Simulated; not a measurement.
## Stiffness of compounds in space group I4/mmm

Method: DFT, LDA, all-electron LAPW, scalar-relativistic.

All compounds have space group I4/mmm with 4 atoms in the primitive cell. V0, B0 and B0′ come from third-order Birch–Murnaghan fits to pressures at five volumes, with shape and internal coordinates held; prototypes and MP cells needn't be known phases. No run is spin-polarised.

Where a row has no spin, whether a magnetic state lies lower isn't shown here.

No spin–orbit coupling, which matters for the heavy atoms here.

ZrGa3: Zr 2a (0.000 0.000 0.000), Ga 2b (0.500 0.500 0.000), Ga 4d (0.000 0.500 0.250); shape as in a = 3.97 Å, b = 3.97 Å, c = 8.73 Å, α = 90.00°, β = 90.00°, γ = 90.00°; COD 1523054, reported, may be off; 12×12×12 mesh, smearing 0.03 eV; no spin
TaAl3: Ta 2b (0.500 0.500 0.000), Al 2a (0.000 0.000 0.000), Al 4d (0.000 0.500 0.250); shape as in a = 3.84 Å, b = 3.84 Å, c = 8.54 Å, α = 90.00°, β = 90.00°, γ = 90.00°; COD 4312726, measured; 15×15×15 mesh, smearing 0.05 eV; no spin
NbGa3: Nb 2a (0.000 0.000 0.000), Ga 2b (0.500 0.500 0.000), Ga 4d (0.000 0.500 0.250); shape as in a = 3.79 Å, b = 3.79 Å, c = 8.70 Å, α = 90.00°, β = 90.00°, γ = 90.00°; COD 8107412, measured; 14×14×14 mesh, smearing 0.05 eV; no spin
NbPd3: Nb 2a (0.000 0.000 0.000), Pd 4d (0.000 0.500 0.250), Pd 2b (0.500 0.500 0.000); shape as in a = 3.87 Å, b = 3.87 Å, c = 7.96 Å, α = 90.00°, β = 90.00°, γ = 90.00°; COD 1522416, reported; 15×15×15 mesh, smearing 0.03 eV; no spin

Order the compounds by bulk modulus, lowest first.
A. ZrGa3
B. NbPd3
C. NbGa3
D. TaAl3

A (119 GPa), D (144 GPa), C (147 GPa), B (246 GPa).

Cost: 36 timed runs behind this (inputs of 4 atoms) took 72 s to 11 min of wall time each (median 3.3 min), on one thread of various AMD EPYC, Arm Neoverse and Intel Xeon processors. Launch command: `dft run input.yaml --threads 1 --pin off --max-ram 4096MiB --backend cpu --events-out ev --progress --plain --runs-dir out`. The hosts were shared with other jobs. The program was a development build.
